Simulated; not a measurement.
Crystal: LaCo2P2.

```
La Co P
1.0
    -1.90019    1.90019    5.50705
     1.90019   -1.90019    5.50705
     1.90019    1.90019   -5.50705
La Co P
1 2 2
Direct
  0.00000 0.00000 0.00000
  0.25000 0.75000 0.50000
  0.75000 0.25000 0.50000
  0.64965 0.64965 0.00000
  0.35035 0.35035 0.00000
```

The cell is a database's computed one.

| Quantity | Value |
| --- | --- |
| Program | unnamed code |
| Task | single point |
| Functional | PBEsol |
| Potentials or basis | built-in PAW |
| Cutoff | 420 eV (not typed: the program's choice for these potentials) |
| k mesh | 10 × 10 × 10 |
| Occupations | fermi-dirac, width 0.05 eV |
| Spin | collinear spin, ferromagnetic start |
| Starting moments | [0.0, 2.0, 2.0, 0.0, 0.0] μB |

On this cell: pressure -3.7 GPa; largest force 0.295 eV/Å; net moment 1.05 μB per cell; site moments La +0.01; Co +0.51; P +0.01 μB; band gap on the k mesh none (metal or under the smearing width).

The same run follows on a disturbed copy (atoms moved at random, drawn with an rms of 0.05 Å):

```
La Co P
1.0
    -1.90019    1.90019    5.50705
     1.90019   -1.90019    5.50705
     1.90019    1.90019   -5.50705
La Co P
1 2 2
Direct
  0.00594 0.00797 0.00805
  0.24555 0.74940 0.49697
  0.75182 0.24073 0.49117
  0.65574 0.64678 0.00002
  0.36235 0.34213 0.00643
```

What does the disturbed cell give?

The energy (extrapolated to zero smearing) moves by +9.0 meV/atom; pressure -2.8 GPa; largest force 0.833 eV/Å; net moment 1.06 μB per cell; site moments La +0.01; Co +0.51; P +0.01 μB; band gap on the k mesh none (metal or under the smearing width).

Forces on the atoms (eV/Å):
```
La  -0.138  0.041 -0.174
Co  -0.363  0.384  0.194
Co   0.341  0.378 -0.041
P   -0.129 -0.276 -0.554
P    0.289 -0.528  0.575
```

Stress tensor (GPa, compression positive):
```
-3.71 -0.03  0.77
-0.03 -3.03 -0.47
 0.77 -0.47 -1.73
```

Caveats: the PAW data sets come from PBE, with cores solved anew for the run's functional, which leaves a small shift of forces and pressure.

Cost: of two timed runs behind this (PBEsol single point; inputs of 5 atoms), the shorter took 42 s of wall time and the longer 6.5 min, on 2 threads of Arm Neoverse V2. Launch command: `dft run input.yaml --threads 2 --pin off --max-ram 5632MiB --backend cpu --events-out ev --progress --plain --runs-dir out`. The hosts were shared, so the times are rough. The program was a development build.
